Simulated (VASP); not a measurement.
The system is TiSi.

```
CELL_PARAMETERS angstrom
1.81618 -2.11762 0.00000
1.81618 2.11762 0.00000
0.00000 0.00000 3.80393
ATOMIC_POSITIONS crystal
Ti 0.50000 0.50000 0.00000
Si 0.00000 0.00000 0.50000
```

The cell comes from a database or a generator and needn't be the stable form of this composition.

- Program: VASP 6.6.1
- Task: single point
- Functional: PBE
- Potentials or basis: VASP PAW PBE potentials, release 64 (Ti_sv, Si)
- Cutoff: 520 eV
- k mesh: 10 × 10 × 7
- Occupations: fermi-dirac, width 0.05 eV
- Spin: no spin polarisation

On this cell: pressure 0.0 GPa; largest force under 0.003 eV/Å; band gap on the k mesh none (metal or under the smearing width).

The same run follows on a disturbed copy (atoms moved at random, drawn with an rms of 0.05 Å):

```
CELL_PARAMETERS angstrom
1.81618 -2.11762 0.00000
1.81618 2.11762 0.00000
0.00000 0.00000 3.80393
ATOMIC_POSITIONS crystal
Ti 0.49956 0.50879 0.99349
Si 0.00715 0.00415 0.48948
```

**Question.** What changes?

**Answer.** The energy (extrapolated to zero smearing) moves by +0.7 meV/atom; pressure 0.0 GPa; largest force 0.135 eV/Å; band gap on the k mesh none (metal or under the smearing width).

Forces on the atoms (eV/Å):
```
Ti   0.033 -0.026 -0.128
Si  -0.033  0.026  0.128
```

Stress tensor (GPa, compression positive):
```
-0.35  0.00 -0.01
 0.00 -0.15  0.03
-0.01  0.03  0.54
```

Of two timed runs behind this (PBE single point; inputs of 2 atoms), the shorter took 17 s of wall time and the longer 46 s, on one MPI rank of Intel Xeon 6975P-C (Granite Rapids). Launch command: `mpirun -np 1 vasp_std > vasp.out`. The hosts were shared with other jobs, which can slow a run.
